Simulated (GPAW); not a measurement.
Wanted: an ASE script for a GPAW 26.7.0 run.

- Task: single point
- Functional: PBEsol
- Potentials or basis: PAW data sets generated in the run's folder for this functional
- Cutoff: 600 eV
- Basis: pw
- k mesh: 8 × 8 × 3
- Occupations: fermi-dirac, width 0.05 eV
- Spin: no spin polarisation
- Maxiter: 150

Ta2Se:

```
Ta Se
1.0
     3.37500    0.00000    0.00000
     0.00000    3.37500    0.00000
     0.00000    0.00000    9.83200
Ta Se
4 2
Direct
  0.00000 0.50000 0.92240
  0.50000 0.00000 0.07760
  0.00000 0.50000 0.24470
  0.50000 0.00000 0.75530
  0.00000 0.50000 0.63350
  0.50000 0.00000 0.36650
```

These files were run (other wordings do the same):

run.py

```python
from ase import Atoms
from ase.dft.bandgap import bandgap
from ase.io import write
from ase.units import Bohr, GPa
from gpaw import GPAW, PW, setup_paths
from gpaw.elf import elf_from_dft_calculation

setup_paths.insert(0, '.')

atoms = Atoms(['Ta', 'Ta', 'Ta', 'Ta', 'Se', 'Se'],
              cell=[[3.375, 0.0, 0.0],
                    [0.0, 3.375, 0.0],
                    [0.0, 0.0, 9.832]],
              scaled_positions=[[0.0, 0.5, 0.9224],
                                [0.5, 0.0, 0.0776],
                                [0.0, 0.5, 0.2447],
                                [0.5, 0.0, 0.7553],
                                [0.0, 0.5, 0.6335],
                                [0.5, 0.0, 0.3665]],
              pbc=True)

calc = GPAW(mode=PW(600),
            xc='PBEsol',
            kpts={'size': (8, 8, 3), 'gamma': True},
            occupations={'name': 'fermi-dirac', 'width': 0.05},
            nbands=56,
            convergence={'density': 1e-05, 'energy': 1e-05},
            maxiter=150,
            txt='gpaw.txt')
atoms.calc = calc
energy = atoms.get_potential_energy()
forces = atoms.get_forces()
stress = atoms.get_stress()
calc.write('gs.gpw')
write('result.traj', atoms)
print(f'Energy: {energy:.6f} eV')
print('Forces (eV/A):')
print(forces.round(4))
print('Stress (GPa):', (stress / GPa).round(3))
print('Fermi level:', round(calc.get_fermi_level(), 4), 'eV')
print(f'Gap: {bandgap(calc)[0]:.4f} eV, direct: {bandgap(calc, direct=True)[0]:.4f} eV')

# fields on the real-space grid
write('density.cube', atoms, data=calc.get_pseudo_density() * Bohr**3)
write('potential.cube', atoms, data=calc.get_electrostatic_potential())
write('elf.cube', atoms, data=elf_from_dft_calculation(calc).data)
```

Potentials or basis: PAW data sets generated in the run's folder for this functional, pw.

Launch:

```sh
$ gpaw-setup -f PBEsol Se Ta
$ OMP_NUM_THREADS=1 python run.py
```

It gave:

* Pressure: -2.6 GPa
* Largest force: 0.163 eV/Å
* Band gap on the k mesh: none (metal or under the smearing width)

Wall time 110 s on 1 thread of Arm Neoverse V2, on a shared host, peak memory 0.3 GiB.
